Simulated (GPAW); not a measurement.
A run of GPAW 26.7.0 is set up as follows.

Contents of run.py:

```python
from ase import Atoms
from ase.calculators.mixing import SumCalculator
from ase.filters import FrechetCellFilter
from ase.io import write
from ase.optimize import FIRE
from dftd3.ase import DFTD3
from gpaw import GPAW, PW

atoms = Atoms(['Zr', 'Zr'],
              cell=[[3.232, 0.0, 0.0],
                    [-1.616, 2.798994105, 0.0],
                    [0.0, 0.0, 5.147]],
              scaled_positions=[[0.6666666667, 0.3333333333, 0.75],
                                [0.3333333333, 0.6666666667, 0.25]],
              pbc=True)

calc = GPAW(mode=PW(600),
            xc='MGGA_X_R2SCAN+MGGA_C_R2SCAN',
            kpts={'size': (7, 7, 4), 'gamma': True},
            occupations={'name': 'fermi-dirac', 'width': 0.05},
            nbands=24,
            convergence={'density': 1e-05, 'energy': 1e-05},
            maxiter=150,
            txt='gpaw.txt')
atoms.calc = SumCalculator([calc, DFTD3(method='r2scan', damping='d3bj')])
opt = FIRE(FrechetCellFilter(atoms), trajectory='relax.traj', logfile='-')
done = opt.run(fmax=0.05, steps=100)
calc.write('gs.gpw')
write('result.traj', atoms)
print('Converged:', done)
print('Cell:', atoms.cell.cellpar().round(4))
print('Volume:', round(atoms.get_volume(), 4))
print(atoms.get_scaled_positions().round(5))
```

Potentials or basis: GPAW PAW data sets (gpaw-data 1.2.1), pw.

Command:

```sh
$ OMP_NUM_THREADS=1 python run.py
```

Question: Predict the relaxed volume.

Answer: 23.05 Å³/atom.

Question: What does it give for the space group after relaxing (to 0.05 Å)?

Answer: P6_3/mmc (No. 194).

Question: What does it give for the relaxed cell?

Answer: a = 3.223 Å, b = 3.223 Å, c = 5.127 Å, α = 90.00°, β = 90.00°, γ = 120.00°.

Final structure:
```cif
data_structure
_symmetry_space_group_name_H-M 'P 1'
_symmetry_Int_Tables_number 1
_cell_length_a 3.2226
_cell_length_b 3.2226
_cell_length_c 5.1266
_cell_angle_alpha 90.000
_cell_angle_beta 90.000
_cell_angle_gamma 120.000
_cell_volume 46.11
loop_
_atom_site_label
_atom_site_type_symbol
_atom_site_fract_x
_atom_site_fract_y
_atom_site_fract_z
_atom_site_occupancy
Zr1 Zr 0.66667 0.33333 0.75000 1
Zr2 Zr 0.33333 0.66667 0.25000 1
```

Caveat: the real-space grid changes only in steps as the cell moves; the PAW data sets were made with another functional, which shifts forces and pressure a little; pairwise dispersion overbinds metals, which lowers pressure and volume.

Timing: the r2SCAN+D3(BJ) cell relaxation behind this (2 atoms in its input) took 3.2 min of wall time on one thread of Arm Neoverse V2. The host was shared with other jobs.
